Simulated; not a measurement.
# In2Se3: how settings move the results

Aim, for In2Se3: test the k-point mesh.

Method: DFT PBEsol, scalar-relativistic, plane waves, PAW.

1 further run of the same task is left out (set aside as unsound or not needed). Runs told in other sessions of the task aren't counted.

**1. The structure to begin with**

It takes space group P-1 (No. 2, triclinic). Conventional cell: a = 3.975 Å, b = 3.976 Å, c = 9.864 Å, α = 89.81°, β = 89.90°, γ = 60.03°. In (site symmetry 1) has 6 Se at 2.65 to 2.96 Å in its first shell of neighbours. Se (site symmetry -1) has 6 In at 2.96 Å in its first shell of neighbours. Se (site symmetry 1) has 3 In at 2.65 Å in its first shell of neighbours.

Cell or atoms stand a little off a more symmetric structure (P-3m1 at a tolerance of 0.3 Å), so results at this geometry aren't those of that ideal crystal.

As a file:

```cif
data_structure
_symmetry_space_group_name_H-M 'P 1'
_symmetry_Int_Tables_number 1
_cell_length_a 3.9754
_cell_length_b 3.9757
_cell_length_c 9.8641
_cell_angle_alpha 89.810
_cell_angle_beta 89.905
_cell_angle_gamma 60.029
_cell_volume 135.05
loop_
_atom_site_label
_atom_site_type_symbol
_atom_site_fract_x
_atom_site_fract_y
_atom_site_fract_z
_atom_site_occupancy
In1 In 0.33315 0.33417 0.81037 1
In2 In 0.66685 0.66583 0.18963 1
Se1 Se 0.00000 0.00000 0.00000 1
Se2 Se 0.33344 0.33118 0.32365 1
Se3 Se 0.66656 0.66882 0.67635 1
```

Source of the structure: the Materials Project (structure only). It is taken as it stands there.

**2. The base input**

File input.yaml:

```yaml
crystal:
  lattice:
    - [3.9754087609, 0.0, 0.0]
    - [1.986098734, 3.4440312671, 0.0]
    - [0.0164400351, 0.028333768, 9.864078364]
  atoms:
    - { symbol: In, position: [0.33315194, 0.33416877, 0.8103707] }
    - { symbol: In, position: [0.66684806, 0.66583123, 0.1896293] }
    - { symbol: Se, position: [0.0, 0.0, 0.0] }
    - { symbol: Se, position: [0.3334388, 0.33118431, 0.32365472] }
    - { symbol: Se, position: [0.6665612, 0.66881569, 0.67634528] }
basis:
  ecutwfc: 420
kpoints:
  mp_grid: { grid: [10, 10, 4] }
hamiltonian:
  xc: pbesol
scf:
  occupations: { method: gaussian, width: 0.01 }
output:
  forces: true
  stress: true
  eigenvalues: true
  populations: true
  write_density: true
  write_potential: true
  elf: true
  volumetric_format: npy
```

Its results, from an earlier run: -5465.1588 eV/atom at zero smearing, pressure -1.01 GPa, largest force 0.119 eV/Å, gap on the mesh 0.19 eV, in 7 SCF cycles and 40 s.

**3. K-point mesh set to 1×1×1**

Changes to input.yaml since step 2:

```diff
@@ -14,3 +14,3 @@
 kpoints:
-  mp_grid: { grid: [10, 10, 4] }
+  mp_grid: { grid: [1, 1, 1] }
 hamiltonian:
@@ -23,6 +23 @@
   eigenvalues: true
-  populations: true
-  write_density: true
-  write_potential: true
-  elf: true
-  volumetric_format: npy
```

The run is started by

```bash
$ dft run input.yaml --threads 1 --pin off --max-ram 2560MiB --backend cpu --events-out ev --progress --plain --runs-dir out
```

Output (excerpt; [...] marks lines left out):

```text
Warning: RAYON_NUM_THREADS=1 ignored (pool sized by the plan → 1); use --threads N
[...]
Pseudopotentials: kind: paw
Pseudopotential: In, paw, valence charge 13, recommended cutoff 420 eV (normal), In.paw
Pseudopotential: Se, paw, valence charge 16, recommended cutoff 420 eV (normal), Se.paw
Functional definition: PBEsol
[...]
Crystal: 5 atoms, lattice volume = 135.053 Å³
Basis set: ecut = 420 eV, 2667 PW (Γ), exchange–correlation on 54×54×144 points (8 copies of the dense FFT grid, shifted against one another)
Bands: 45, of which v1, the nominal top of the filled ones, is band 37 counted from 1 (36 counted from 0)
Symmetry: 2 space group operations
Space group: P-1 (ITA 2), of the structure as read, at distance tolerance 5.1e-5 Å
k-points: 1
[...]
SCF iter   1: F=—  HF=-27308.657849 eV  |F-HF|=—  |Δ(HF+E_count)|=         —  Δρ=4.55e-2  dr2=4.04e0  ethr=1.77e-3  ⟨swp⟩=6.0  Hψ=167  notcnv=0
[...]
SCF iter   9: F=-27307.568069 eV  HF=-27307.568068 eV  |F-HF|=1.01e-7  |Δ(HF+E_count)|=   1.22e-6  Δρ=5.59e-6  dr2=5.65e-8  ethr=1.35e-10  ⟨swp⟩=10.0  Hψ=186  notcnv=0
[...]
SCF converged after 9 iterations
Free energy (F): -27307.568069 eV
[...]
E sigma→0 (E₀):  -27307.568069 eV
Fermi energy:    8.049068 eV
[...]
--- Forces (eV/Å), atoms counted from 1 ---
  atom   1  In    -0.00022479     0.00035590     1.33953489
  atom   2  In     0.00022479    -0.00035590    -1.33953489
  atom   3  Se     0.00000000     0.00000000     0.00000000
  atom   4  Se     0.00016117     0.00205096     1.55593492
  atom   5  Se    -0.00016117    -0.00205096    -1.55593492
[...]
--- Stress (GPa, compression-positive) ---
       30.554041      -0.031100      -0.013098
       -0.031100      30.623626      -0.018294
       -0.013097      -0.018293      12.440562
  P = ⅓ Tr σ = 24.5394 GPa (245.394 kbar)
--- Band table (eV) ---
[...]
```

It took 0.86 s on 1 thread of Intel Xeon 6975P-C (Granite Rapids), shared host; peak memory 0.36 GiB.

Read-out: -5461.5136 eV/atom at zero smearing, pressure 24.54 GPa, largest force 1.556 eV/Å and a gap of 0.58 eV on the mesh.

**4. K-point mesh: 2×2×1**

Changes to input.yaml since step 3:

```diff
@@ -14,3 +14,3 @@
 kpoints:
-  mp_grid: { grid: [1, 1, 1] }
+  mp_grid: { grid: [2, 2, 1] }
 hamiltonian:
```

The run is started by

```bash
$ dft run input.yaml --threads 1 --pin off --max-ram 2560MiB --backend cpu --events-out ev --progress --plain --runs-dir out
```

Output (excerpt; [...] marks lines left out):

```text
Warning: RAYON_NUM_THREADS=1 ignored (pool sized by the plan → 1); use --threads N
[...]
[... 4 set-up lines as earlier in the session ...]
[...]
Crystal: 5 atoms, lattice volume = 135.053 Å³
Basis set: ecut = 420 eV, 2667 PW (Γ), exchange–correlation on 54×54×144 points (8 copies of the dense FFT grid, shifted against one another)
Bands: 45, of which v1, the nominal top of the filled ones, is band 37 counted from 1 (36 counted from 0)
[... 2 set-up lines as earlier in the session ...]
k-points: 4
[...]
SCF iter   1: F=—  HF=-27323.147050 eV  |F-HF|=—  |Δ(HF+E_count)|=         —  Δρ=1.02e-2  dr2=2.56e-1  ethr=1.77e-3  ⟨swp⟩=6.8  Hψ=694  notcnv=0
[...]
SCF iter   9: F=-27323.079261 eV  HF=-27323.079261 eV  |F-HF|=2.35e-8  |Δ(HF+E_count)|=   1.27e-7  Δρ=2.58e-6  dr2=1.42e-8  ethr=1.35e-10  ⟨swp⟩=6.2  Hψ=735  notcnv=0
[...]
SCF converged after 9 iterations
Free energy (F): -27323.079261 eV
[...]
E sigma→0 (E₀):  -27323.079261 eV
Fermi energy:    7.198679 eV
[...]
--- Forces (eV/Å), atoms counted from 1 ---
  atom   1  In     0.00010467    -0.00029429     0.37979568
  atom   2  In    -0.00010467     0.00029429    -0.37979568
  atom   3  Se     0.00000000     0.00000000     0.00000000
  atom   4  Se    -0.00032263    -0.00066228    -0.11317464
  atom   5  Se     0.00032263     0.00066228     0.11317464
[...]
--- Stress (GPa, compression-positive) ---
        5.291672       0.006420      -0.000086
        0.006420       5.292345      -0.001320
       -0.000086      -0.001320      -1.393699
  P = ⅓ Tr σ = 3.0634 GPa (30.634 kbar)
--- Band table (eV) ---
[...]
```

It took 1.4 s on 1 thread of Intel Xeon 6975P-C (Granite Rapids), shared host; peak memory 0.4 GiB.

Read-out: -5464.6159 eV/atom at zero smearing, pressure 3.06 GPa, largest force 0.380 eV/Å and a gap of 0.09 eV on the mesh.

**5. K-point mesh set to 4×4×1**

Changes to input.yaml since step 4:

```diff
@@ -14,3 +14,3 @@
 kpoints:
-  mp_grid: { grid: [2, 2, 1] }
+  mp_grid: { grid: [4, 4, 1] }
 hamiltonian:
```

The run is started by

```bash
$ dft run input.yaml --threads 1 --pin off --max-ram 2560MiB --backend cpu --events-out ev --progress --plain --runs-dir out
```

Output (excerpt; [...] marks lines left out):

```text
Warning: RAYON_NUM_THREADS=1 ignored (pool sized by the plan → 1); use --threads N
[...]
[... 4 set-up lines as earlier in the session ...]
[...]
Crystal: 5 atoms, lattice volume = 135.053 Å³
Basis set: ecut = 420 eV, 2667 PW (Γ), exchange–correlation on 54×54×144 points (8 copies of the dense FFT grid, shifted against one another)
Bands: 45, of which v1, the nominal top of the filled ones, is band 37 counted from 1 (36 counted from 0)
[... 2 set-up lines as earlier in the session ...]
k-points: 10 of 16
[...]
SCF iter   1: F=—  HF=-27325.536119 eV  |F-HF|=—  |Δ(HF+E_count)|=         —  Δρ=2.69e-3  dr2=1.31e-2  ethr=1.77e-3  ⟨swp⟩=6.5  Hψ=1745  notcnv=0
[...]
SCF iter   8: F=-27325.528520 eV  HF=-27325.528520 eV  |F-HF|=2.79e-8  |Δ(HF+E_count)|=   2.77e-7  Δρ=2.90e-6  dr2=1.39e-8  ethr=1.35e-10  ⟨swp⟩=7.5  Hψ=1982  notcnv=0
[...]
SCF converged after 8 iterations
Free energy (F): -27325.528520 eV
[...]
E sigma→0 (E₀):  -27325.528520 eV
Fermi energy:    7.016614 eV
[...]
--- Forces (eV/Å), atoms counted from 1 ---
  atom   1  In     0.00193442     0.00211753     0.12678192
  atom   2  In    -0.00193442    -0.00211753    -0.12678192
  atom   3  Se     0.00000000     0.00000000     0.00000000
  atom   4  Se     0.00093521     0.00115530    -0.10968295
  atom   5  Se    -0.00093521    -0.00115530     0.10968295
[...]
--- Stress (GPa, compression-positive) ---
       -0.696677       0.003895       0.001870
        0.003895      -0.690281       0.002583
        0.001870       0.002583      -0.290545
  P = ⅓ Tr σ = -0.5592 GPa (-5.592 kbar)
--- Band table (eV; the first three rows and the last of 10) ---
[...]
```

It took 2.4 s on 1 thread of Intel Xeon 6975P-C (Granite Rapids), shared host; peak memory 0.42 GiB.

Result: -5465.1057 eV/atom at zero smearing, pressure -0.56 GPa, largest force 0.127 eV/Å and a gap of 0.29 eV on the mesh.

**6. K-point mesh set to 4×4×2**

Changes to input.yaml since step 5:

```diff
@@ -14,3 +14,3 @@
 kpoints:
-  mp_grid: { grid: [4, 4, 1] }
+  mp_grid: { grid: [4, 4, 2] }
 hamiltonian:
```

The run is started by

```bash
$ dft run input.yaml --threads 1 --pin off --max-ram 2560MiB --backend cpu --events-out ev --progress --plain --runs-dir out
```

Output (excerpt; [...] marks lines left out):

```text
Warning: RAYON_NUM_THREADS=1 ignored (pool sized by the plan → 1); use --threads N
[...]
[... 4 set-up lines as earlier in the session ...]
[...]
Crystal: 5 atoms, lattice volume = 135.053 Å³
Basis set: ecut = 420 eV, 2667 PW (Γ), exchange–correlation on 54×54×144 points (8 copies of the dense FFT grid, shifted against one another)
Bands: 45, of which v1, the nominal top of the filled ones, is band 37 counted from 1 (36 counted from 0)
[... 2 set-up lines as earlier in the session ...]
k-points: 20 of 32
[...]
SCF iter   1: F=—  HF=-27325.644159 eV  |F-HF|=—  |Δ(HF+E_count)|=         —  Δρ=2.87e-3  dr2=1.25e-2  ethr=1.77e-3  ⟨swp⟩=6.5  Hψ=3519  notcnv=0
[...]
SCF iter   7: F=-27325.637480 eV  HF=-27325.637480 eV  |F-HF|=2.51e-8  |Δ(HF+E_count)|=   3.63e-7  Δρ=5.25e-6  dr2=3.54e-8  ethr=1.35e-10  ⟨swp⟩=7.3  Hψ=3703  notcnv=0
[...]
SCF converged after 7 iterations
Free energy (F): -27325.637480 eV
[...]
E sigma→0 (E₀):  -27325.637480 eV
Fermi energy:    7.034050 eV
[...]
--- Forces (eV/Å), atoms counted from 1 ---
  atom   1  In     0.00246103     0.00309546     0.13345873
  atom   2  In    -0.00246103    -0.00309546    -0.13345873
  atom   3  Se     0.00000000     0.00000000     0.00000000
  atom   4  Se     0.00133824     0.00175932    -0.01078439
  atom   5  Se    -0.00133824    -0.00175932     0.01078439
[...]
--- Stress (GPa, compression-positive) ---
       -0.536563       0.005516      -0.002694
        0.005516      -0.535562      -0.004815
       -0.002695      -0.004815      -0.973012
  P = ⅓ Tr σ = -0.6817 GPa (-6.817 kbar)
--- Band table (eV; the first three rows and the last of 20) ---
[...]
```

Wall time 3.8 s (1 thread of Intel Xeon 6975P-C (Granite Rapids), shared host); peak memory 0.46 GiB.

Read-out: -5465.1275 eV/atom at zero smearing, pressure -0.68 GPa, largest force 0.134 eV/Å and a gap of 0.24 eV on the mesh.

**7. K-point mesh set to 6×6×2**

Changes to input.yaml since step 6:

```diff
@@ -14,3 +14,3 @@
 kpoints:
-  mp_grid: { grid: [4, 4, 2] }
+  mp_grid: { grid: [6, 6, 2] }
 hamiltonian:
```

The run is started by

```bash
$ dft run input.yaml --threads 1 --pin off --max-ram 2560MiB --backend cpu --events-out ev --progress --plain --runs-dir out
```

Output (excerpt; [...] marks lines left out):

```text
[...]
SCF converged after 7 iterations
Free energy (F): -27325.774132 eV
[...]
E sigma→0 (E₀):  -27325.774132 eV
Fermi energy:    7.074040 eV
[...]
--- Forces (eV/Å), atoms counted from 1 ---
  atom   1  In     0.00259222     0.00326215     0.12378673
  atom   2  In    -0.00259222    -0.00326215    -0.12378673
  atom   3  Se     0.00000000     0.00000000     0.00000000
  atom   4  Se     0.00132332     0.00176332    -0.00279537
  atom   5  Se    -0.00132332    -0.00176332     0.00279537
[...]
--- Stress (GPa, compression-positive) ---
       -1.040542       0.005604      -0.003381
        0.005604      -1.039855      -0.005465
       -0.003381      -0.005465      -0.835351
  P = ⅓ Tr σ = -0.9719 GPa (-9.719 kbar)
--- Band table (eV; the first three rows and the last of 40) ---
[...]
```

It took 7.4 s on 1 thread of Intel Xeon 6975P-C (Granite Rapids), shared host; peak memory 0.53 GiB.

Result: -5465.1548 eV/atom at zero smearing, pressure -0.97 GPa, largest force 0.124 eV/Å and a gap of 0.15 eV on the mesh.

**8. K-point mesh set to 8×8×4**

Changes to input.yaml since step 7:

```diff
@@ -14,3 +14,3 @@
 kpoints:
-  mp_grid: { grid: [6, 6, 2] }
+  mp_grid: { grid: [8, 8, 4] }
 hamiltonian:
```

The run is started by

```bash
$ dft run input.yaml --threads 1 --pin off --max-ram 2560MiB --backend cpu --events-out ev --progress --plain --runs-dir out
```

Output (excerpt; [...] marks lines left out):

```text
[...]
SCF converged after 7 iterations
Free energy (F): -27325.791445 eV
[...]
E sigma→0 (E₀):  -27325.791445 eV
Fermi energy:    7.064992 eV
[...]
--- Forces (eV/Å), atoms counted from 1 ---
  atom   1  In     0.00261541     0.00327460     0.11963635
  atom   2  In    -0.00261541    -0.00327460    -0.11963635
  atom   3  Se     0.00000000     0.00000000     0.00000000
  atom   4  Se     0.00116936     0.00145551     0.00049212
  atom   5  Se    -0.00116936    -0.00145551    -0.00049212
[...]
--- Stress (GPa, compression-positive) ---
       -1.092362       0.005810      -0.003747
        0.005810      -1.092607      -0.006008
       -0.003747      -0.006008      -0.825665
  P = ⅓ Tr σ = -1.0035 GPa (-10.035 kbar)
--- Band table (eV; the first three rows and the last of 132) ---
[...]
```

Wall time 22 s (1 thread of Intel Xeon 6975P-C (Granite Rapids), shared host); peak memory 0.8 GiB.

This run gives -5465.1583 eV/atom at zero smearing, pressure -1.00 GPa, largest force 0.120 eV/Å and a gap of 0.16 eV on the mesh.

**9. K-point mesh: 12×12×4**

Changes to input.yaml since step 8:

```diff
@@ -14,3 +14,3 @@
 kpoints:
-  mp_grid: { grid: [8, 8, 4] }
+  mp_grid: { grid: [12, 12, 4] }
 hamiltonian:
```

The run is started by

```bash
$ dft run input.yaml --threads 1 --pin off --max-ram 2560MiB --backend cpu --events-out ev --progress --plain --runs-dir out
```

Output (excerpt; [...] marks lines left out):

```text
Warning: RAYON_NUM_THREADS=1 ignored (pool sized by the plan → 1); use --threads N
[...]
[... 4 set-up lines as earlier in the session ...]
[...]
Crystal: 5 atoms, lattice volume = 135.053 Å³
Basis set: ecut = 420 eV, 2667 PW (Γ), exchange–correlation on 54×54×144 points (8 copies of the dense FFT grid, shifted against one another)
Bands: 45, of which v1, the nominal top of the filled ones, is band 37 counted from 1 (36 counted from 0)
[... 2 set-up lines as earlier in the session ...]
k-points: 292 of 576
[...]
SCF iter   1: F=—  HF=-27325.804807 eV  |F-HF|=—  |Δ(HF+E_count)|=         —  Δρ=3.61e-3  dr2=2.26e-2  ethr=1.77e-3  ⟨swp⟩=6.5  Hψ=51615  notcnv=0
[...]
SCF iter   7: F=-27325.794895 eV  HF=-27325.794895 eV  |F-HF|=3.30e-8  |Δ(HF+E_count)|=   3.57e-7  Δρ=5.91e-6  dr2=6.62e-8  ethr=1.35e-10  ⟨swp⟩=6.2  Hψ=59617  notcnv=0
[...]
SCF converged after 7 iterations
Free energy (F): -27325.794895 eV
[...]
E sigma→0 (E₀):  -27325.794895 eV
Fermi energy:    7.070586 eV
[...]
--- Forces (eV/Å), atoms counted from 1 ---
  atom   1  In     0.00262731     0.00329278     0.11853378
  atom   2  In    -0.00262731    -0.00329278    -0.11853378
  atom   3  Se     0.00000000     0.00000000     0.00000000
  atom   4  Se     0.00116584     0.00145699     0.00115346
  atom   5  Se    -0.00116584    -0.00145699    -0.00115346
[...]
--- Stress (GPa, compression-positive) ---
       -1.108922       0.005835      -0.003847
        0.005835      -1.109242      -0.006099
       -0.003847      -0.006099      -0.815974
  P = ⅓ Tr σ = -1.0114 GPa (-10.114 kbar)
--- Band table (eV; the first three rows and the last of 292) ---
[...]
```

It took 50 s on 1 thread of Intel Xeon 6975P-C (Granite Rapids), shared host; peak memory 1.3 GiB.

Result: -5465.1590 eV/atom at zero smearing, pressure -1.01 GPa, largest force 0.119 eV/Å and a gap of 0.15 eV on the mesh.

**10. K-point mesh set to 14×14×6**

Changes to input.yaml since step 9:

```diff
@@ -14,3 +14,3 @@
 kpoints:
-  mp_grid: { grid: [12, 12, 4] }
+  mp_grid: { grid: [14, 14, 6] }
 hamiltonian:
```

The run is started by

```bash
$ dft run input.yaml --threads 1 --pin off --max-ram 2560MiB --backend cpu --events-out ev --progress --plain --runs-dir out
```

Output (excerpt; [...] marks lines left out):

```text
Warning: RAYON_NUM_THREADS=1 ignored (pool sized by the plan → 1); use --threads N
[...]
[... 4 set-up lines as earlier in the session ...]
[...]
Crystal: 5 atoms, lattice volume = 135.053 Å³
Basis set: ecut = 420 eV, 2667 PW (Γ), exchange–correlation on 54×54×144 points (8 copies of the dense FFT grid, shifted against one another)
Bands: 45, of which v1, the nominal top of the filled ones, is band 37 counted from 1 (36 counted from 0)
[... 2 set-up lines as earlier in the session ...]
k-points: 592 of 1176
[...]
SCF iter   1: F=—  HF=-27325.804995 eV  |F-HF|=—  |Δ(HF+E_count)|=         —  Δρ=3.62e-3  dr2=2.28e-2  ethr=1.77e-3  ⟨swp⟩=6.4  Hψ=104816  notcnv=0
[...]
SCF iter   7: F=-27325.795147 eV  HF=-27325.795147 eV  |F-HF|=3.40e-8  |Δ(HF+E_count)|=   2.94e-7  Δρ=5.81e-6  dr2=6.88e-8  ethr=1.35e-10  ⟨swp⟩=6.3  Hψ=118203  notcnv=0
[...]
SCF converged after 7 iterations
Free energy (F): -27325.795147 eV
[...]
E sigma→0 (E₀):  -27325.795147 eV
Fermi energy:    7.070642 eV
[...]
--- Forces (eV/Å), atoms counted from 1 ---
  atom   1  In     0.00262905     0.00329436     0.11841217
  atom   2  In    -0.00262905    -0.00329436    -0.11841217
  atom   3  Se     0.00000000     0.00000000     0.00000000
  atom   4  Se     0.00116845     0.00146293     0.00129992
  atom   5  Se    -0.00116845    -0.00146293    -0.00129992
[...]
--- Stress (GPa, compression-positive) ---
       -1.109647       0.005831      -0.003858
        0.005831      -1.109956      -0.006104
       -0.003858      -0.006104      -0.815773
  P = ⅓ Tr σ = -1.0118 GPa (-10.118 kbar)
--- Band table (eV; the first three rows and the last of 592) ---
[...]
```

Wall time 92 s (1 thread of Intel Xeon 6975P-C (Granite Rapids), shared host); peak memory 2.2 GiB.

This run gives -5465.1590 eV/atom at zero smearing, pressure -1.01 GPa, largest force 0.118 eV/Å and a gap of 0.15 eV on the mesh.

**11. K-point mesh: 16×16×6**

Changes to input.yaml since step 10:

```diff
@@ -14,3 +14,3 @@
 kpoints:
-  mp_grid: { grid: [14, 14, 6] }
+  mp_grid: { grid: [16, 16, 6] }
 hamiltonian:
```

The run is started by

```bash
$ dft run input.yaml --threads 1 --pin off --max-ram 2560MiB --backend cpu --events-out ev --progress --plain --runs-dir out
```

Output (excerpt; [...] marks lines left out):

```text
[...]
SCF converged after 7 iterations
Free energy (F): -27325.795220 eV
[...]
E sigma→0 (E₀):  -27325.795220 eV
Fermi energy:    7.064726 eV
[...]
--- Forces (eV/Å), atoms counted from 1 ---
  atom   1  In     0.00263029     0.00329486     0.11837261
  atom   2  In    -0.00263029    -0.00329486    -0.11837261
  atom   3  Se     0.00000000     0.00000000     0.00000000
  atom   4  Se     0.00116837     0.00146302     0.00133726
  atom   5  Se    -0.00116837    -0.00146302    -0.00133726
[...]
--- Stress (GPa, compression-positive) ---
       -1.110109       0.005834      -0.003861
        0.005834      -1.110425      -0.006109
       -0.003861      -0.006109      -0.815354
  P = ⅓ Tr σ = -1.0120 GPa (-10.120 kbar)
--- Band table (eV; the first three rows and the last of 772) ---
[...]
```

Run time: 2 min. Hardware: 1 thread of Intel Xeon 6975P-C (Granite Rapids), shared host; peak memory 2.4 GiB.

Read-out: -5465.1590 eV/atom at zero smearing, pressure -1.01 GPa, largest force 0.118 eV/Å and a gap of 0.17 eV on the mesh.

**12. Summary: the k-point mesh**

Energies are per atom, extrapolated to zero smearing, and count from the run at 16×16×6. Pressure is positive in compression.

| mesh | ΔE (meV/atom) | pressure (GPa) | largest change of a force component (eV/Å) | gap on the mesh (eV) | irreducible points | SCF cycles | CPU time |
| --- | --- | --- | --- | --- | --- | --- | --- |
| 1×1×1 | 3645 | 24.54 | 1.555 | 0.576 | 1 | 9 | 0.85 s |
| 2×2×1 | 543 | 3.06 | 0.261 | 0.091 | 4 | 9 | 1.4 s |
| 4×4×1 | 53.3 | -0.56 | 0.111 | 0.288 | 10 | 8 | 2.4 s |
| 4×4×2 | 31.5 | -0.68 | 0.015 | 0.241 | 20 | 7 | 3.8 s |
| 6×6×2 | 4.22 | -0.97 | 0.005 | 0.148 | 40 | 7 | 7.5 s |
| 8×8×4 | 0.76 | -1.00 | 0.001 | 0.164 | 132 | 7 | 22 s |
| 10×10×4 | 0.20 | -1.01 | 0.000 | 0.188 | 204 | 7 | 40 s |
| 12×12×4 | 0.07 | -1.01 | 0.000 | 0.153 | 292 | 7 | 51 s |
| 14×14×6 | 0.01 | -1.01 | 0.000 | 0.153 | 592 | 7 | 92 s |
| 16×16×6 | 0.00 | -1.01 | 0.000 | 0.165 | 772 | 7 | 2 min |

Times: CPU seconds on a shared machine, a rough guide.

**13. Summary of results**

| quantity | value |
| --- | --- |
| k-point mesh: within 10 and 1 meV/atom of 16×16×6 from | 6×6×2; 8×8×4 |

**Reading.** For the k-point mesh, the energy stays within 1 meV/atom of the reference from 8×8×4 on, at about 0.18 of the reference's time. The reference is only the best run made, not a proven limit. A mesh shows the true gap only if it holds both band edges, so the gap need not fall steadily as the mesh grows. The energy moves one way along this series. Forces stay within 0.01 eV/Å of the reference from 6×6×2 on.

Spin-orbit coupling is left out, though the cell holds In; it can move the gap.
